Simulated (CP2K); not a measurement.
# K2S (Fm-3m) in CP2K: notebook, part 2 of 2

CP2K 2026.2. The steps go on from the part before.

## Step 4: Single point, PBEsol, 33.28 Å³/atom (volume scaled by 0.98)

k2s_eos.inp

```
&GLOBAL
  PROJECT k2s_eos
  RUN_TYPE ENERGY_FORCE
  PRINT_LEVEL LOW
&END GLOBAL
&FORCE_EVAL
  METHOD QS
  STRESS_TENSOR ANALYTICAL
  &DFT
    BASIS_SET_FILE_NAME BASIS_MOLOPT_UZH
    POTENTIAL_FILE_NAME POTENTIAL_UZH
    WFN_RESTART_FILE_NAME previous-RESTART.kp
    &MGRID
      CUTOFF 450
      REL_CUTOFF 60
      NGRIDS 5
    &END MGRID
    &QS
      METHOD GPW
      EPS_DEFAULT 1.0E-10
    &END QS
    &KPOINTS
      SCHEME MONKHORST-PACK 6 6 6
      GAMMA_CENTERED T
      SYMMETRY T
      SYMMETRY_BACKEND SPGLIB
    &END KPOINTS
    &SCF
      SCF_GUESS RESTART
      EPS_SCF 1.0E-6
      MAX_SCF 100
      ADDED_MOS 12
      CHOLESKY OFF
      EPS_EIGVAL 1.0E-7
      &DIAGONALIZATION ON
        ALGORITHM STANDARD
      &END DIAGONALIZATION
      &MIXING ON
        METHOD BROYDEN_MIXING
        ALPHA 0.4
        BETA 1.5
        NBUFFER 8
      &END MIXING
      &SMEAR ON
        METHOD FERMI_DIRAC
        ELECTRONIC_TEMPERATURE [K] 1160.452
      &END SMEAR
    &END SCF
    &XC
      &XC_FUNCTIONAL
        &GGA_X_PBE_SOL
        &END GGA_X_PBE_SOL
        &GGA_C_PBE_SOL
        &END GGA_C_PBE_SOL
      &END XC_FUNCTIONAL
    &END XC
    &PRINT
      &KPOINTS ON
      &END KPOINTS
      &MULLIKEN ON
      &END MULLIKEN
      &MO ON
        ENERGIES T
        OCCUPATION_NUMBERS T
        &EACH
          QS_SCF 0
        &END EACH
        ADD_LAST NUMERIC
      &END MO
    &END PRINT
  &END DFT
  &SUBSYS
    &CELL
      A 5.2072190811 0.0000000000 0.0000000000
      B 2.6036095405 4.5095840073 0.0000000000
      C 2.6036095405 1.5031946691 4.2516765758
      PERIODIC XYZ
    &END CELL
    &COORD
      SCALED
      K   0.2500000000 0.2500000000 0.2500000000
      K   0.7500000000 0.7500000000 0.7500000000
      S   0.0000000000 0.0000000000 0.0000000000
    &END COORD
    &KIND K
      BASIS_SET TZVP-MOLOPT-PBE-GTH-q9
      POTENTIAL GTH-PBE-q9
    &END KIND
    &KIND S
      BASIS_SET TZVP-MOLOPT-PBE-GTH-q6
      POTENTIAL GTH-PBE-q6
    &END KIND
    &PRINT
      &ATOMIC_COORDINATES ON
      &END ATOMIC_COORDINATES
      &CELL ON
      &END CELL
    &END PRINT
  &END SUBSYS
  &PRINT
    &FORCES ON
    &END FORCES
    &STRESS_TENSOR ON
    &END STRESS_TENSOR
  &END PRINT
&END FORCE_EVAL
```

The run is started by

```
$ OMP_NUM_THREADS=1 cp2k.psmp -i k2s_eos.inp -o k2s_eos.out
```

It took 60 s on 1 thread of AMD EPYC 7R43 (Zen 3), shared host; peak memory 0.47 GiB.

The run converged. Its results:

| Property | Result |
| --- | --- |
| Free energy | -1814.9952 eV |
| Pressure | 0.0 GPa |
| Band gap on the k mesh | 2.30 eV, indirect (least direct gap 2.52 eV) |
| Mulliken charges | K +0.50; S -1.00 e |

Caveat: Mulliken charges move with the basis; the potentials were made for another functional, which shifts forces and pressure; the basis of atomic orbitals isn't converged, which shifts pressures, moduli and gaps.

## Step 5: Single point, PBEsol, 34.64 Å³/atom (volume scaled by 1.02)

k2s_eos.inp: that of step 4 with these lines changed.

```diff
@@ -73,5 +73,5 @@
     &CELL
-      A 5.2072190811 0.0000000000 0.0000000000
-      B 2.6036095405 4.5095840073 0.0000000000
-      C 2.6036095405 1.5031946691 4.2516765758
+      A 5.2771229806 0.0000000000 0.0000000000
+      B 2.6385614902 4.5701225601 0.0000000000
+      C 2.6385614902 1.5233741867 4.3087528708
       PERIODIC XYZ
```

The run is started by

```
$ OMP_NUM_THREADS=1 cp2k.psmp -i k2s_eos.inp -o k2s_eos.out
```

Wall time 53 s (1 thread of AMD EPYC 7R43 (Zen 3), shared host); peak memory 0.47 GiB.

It converged, with:

```yaml
Free_energy: -1814.9847 eV
Pressure: -0.8 GPa
Band_gap_on_the_k_mesh: 2.20 eV, indirect (least direct gap 2.39 eV)
Mulliken_charges: K +0.50; S -0.99 e
```

Caveat: Mulliken charges move with the basis; the potentials were made for another functional, which shifts forces and pressure; the basis of atomic orbitals isn't converged, which shifts pressures, moduli and gaps.

## Step 6: Single point, PBEsol, 32.60 Å³/atom (volume scaled by 0.96)

k2s_eos.inp: that of step 5 with these lines changed.

```diff
@@ -73,5 +73,5 @@
     &CELL
-      A 5.2771229806 0.0000000000 0.0000000000
-      B 2.6385614902 4.5701225601 0.0000000000
-      C 2.6385614902 1.5233741867 4.3087528708
+      A 5.1715520776 0.0000000000 0.0000000000
+      B 2.5857760388 4.4786954762 0.0000000000
+      C 2.5857760388 1.4928984920 4.2225545894
       PERIODIC XYZ
```

Potentials or basis: POTENTIAL_UZH K GTH-PBE-q9, S GTH-PBE-q6; TZVP-MOLOPT-PBE-GTH basis.

The run is started by

```
$ OMP_NUM_THREADS=1 cp2k.psmp -i k2s_eos.inp -o k2s_eos.out
```

It took 64 s on 1 thread of AMD EPYC 7R43 (Zen 3), shared host; peak memory 0.46 GiB.

It converged, with:

```yaml
Free_energy: -1814.9930 eV
Pressure: 0.4 GPa
Band_gap_on_the_k_mesh: 2.35 eV, indirect (least direct gap 2.59 eV)
Mulliken_charges: K +0.50; S -1.00 e
```

Caveat: Mulliken charges move with the basis; the potentials were made for another functional, which shifts forces and pressure; the basis of atomic orbitals isn't converged, which shifts pressures, moduli and gaps.

## Step 7: Single point, PBEsol, 35.32 Å³/atom (volume scaled by 1.04)

k2s_eos.inp: that of step 6 with these lines changed.

```diff
@@ -73,5 +73,5 @@
     &CELL
-      A 5.1715520776 0.0000000000 0.0000000000
-      B 2.5857760388 4.4786954762 0.0000000000
-      C 2.5857760388 1.4928984920 4.2225545894
+      A 5.3113909731 0.0000000000 0.0000000000
+      B 2.6556954865 4.5997995121 0.0000000000
+      C 2.6556954865 1.5332665040 4.3367325695
       PERIODIC XYZ
```

The run is started by

```
$ OMP_NUM_THREADS=1 cp2k.psmp -i k2s_eos.inp -o k2s_eos.out
```

Run time: 73 s. Hardware: 1 thread of AMD EPYC 7R43 (Zen 3), shared host; peak memory 0.47 GiB.

The run converged. Its results:

```yaml
Free_energy: -1814.9730 eV
Pressure: -1.1 GPa
Band_gap_on_the_k_mesh: 2.16 eV, indirect (least direct gap 2.32 eV)
Mulliken_charges: K +0.50; S -0.99 e
```

Caveat: Mulliken charges move with the basis; the potentials were made for another functional, which shifts forces and pressure; the basis of atomic orbitals isn't converged, which shifts pressures, moduli and gaps.

## Step 8: Single point, PBEsol, 31.92 Å³/atom (volume scaled by 0.94)

k2s_eos.inp: that of step 7 with these lines changed.

```diff
@@ -73,5 +73,5 @@
     &CELL
-      A 5.3113909731 0.0000000000 0.0000000000
-      B 2.6556954865 4.5997995121 0.0000000000
-      C 2.6556954865 1.5332665040 4.3367325695
+      A 5.1353861945 0.0000000000 0.0000000000
+      B 2.5676930972 4.4473749027 0.0000000000
+      C 2.5676930972 1.4824583009 4.1930252695
       PERIODIC XYZ
```

The run is started by

```
$ OMP_NUM_THREADS=1 cp2k.psmp -i k2s_eos.inp -o k2s_eos.out
```

It took 77 s on 1 thread of AMD EPYC 7R43 (Zen 3), shared host; peak memory 0.48 GiB.

Results (log left out):

* Free energy: -1814.9851 eV
* Pressure: 0.9 GPa
* Band gap on the k mesh: 2.40 eV, indirect (least direct gap 2.66 eV)
* Mulliken charges: K +0.50; S -1.00 e

Caveat: Mulliken charges move with the basis; the potentials were made for another functional, which shifts forces and pressure; the basis of atomic orbitals isn't converged, which shifts pressures, moduli and gaps.

## Step 9: Single point, PBEsol, 36.00 Å³/atom (volume scaled by 1.06)

k2s_eos.inp: that of step 8 with these lines changed.

```diff
@@ -73,5 +73,5 @@
     &CELL
-      A 5.1353861945 0.0000000000 0.0000000000
-      B 2.5676930972 4.4473749027 0.0000000000
-      C 2.5676930972 1.4824583009 4.1930252695
+      A 5.3452224010 0.0000000000 0.0000000000
+      B 2.6726112005 4.6290983881 0.0000000000
+      C 2.6726112005 1.5430327960 4.3643558147
       PERIODIC XYZ
```

Potentials or basis: POTENTIAL_UZH K GTH-PBE-q9, S GTH-PBE-q6; TZVP-MOLOPT-PBE-GTH basis.

The run is started by

```
$ OMP_NUM_THREADS=1 cp2k.psmp -i k2s_eos.inp -o k2s_eos.out
```

Run time: 67 s. Hardware: 1 thread of AMD EPYC 7R43 (Zen 3), shared host; peak memory 0.47 GiB.

Results (log left out):

- Free energy: -1814.9577 eV
- Pressure: -1.3 GPa
- Band gap on the k mesh: 2.11 eV, indirect (least direct gap 2.26 eV)
- Mulliken charges: K +0.49; S -0.99 e

Caveat: Mulliken charges move with the basis; the potentials were made for another functional, which shifts forces and pressure; the basis of atomic orbitals isn't converged, which shifts pressures, moduli and gaps.

## Step 10: Equation of state, PBEsol

This step only gathers the single runs of the series.

Results:

```yaml
Equilibrium_volume: 33.22 Å³/atom
Bulk_modulus: 19.9 GPa
Pressure_derivative_of_the_bulk_modulus: 4.4
```

Energy against volume, from the lowest point:
| volume (Å³/atom) | energy (meV/atom) |
| --- | --- |
| 31.921 | 3.36 |
| 32.601 | 0.73 |
| 33.280 | 0.00 |
| 33.959 | 0.98 |
| 34.638 | 3.50 |
| 35.317 | 7.39 |
| 35.997 | 12.51 |

Caveat: the potentials were made for another functional, which shifts forces and pressure; the basis of atomic orbitals isn't converged, which shifts pressures, moduli and gaps.
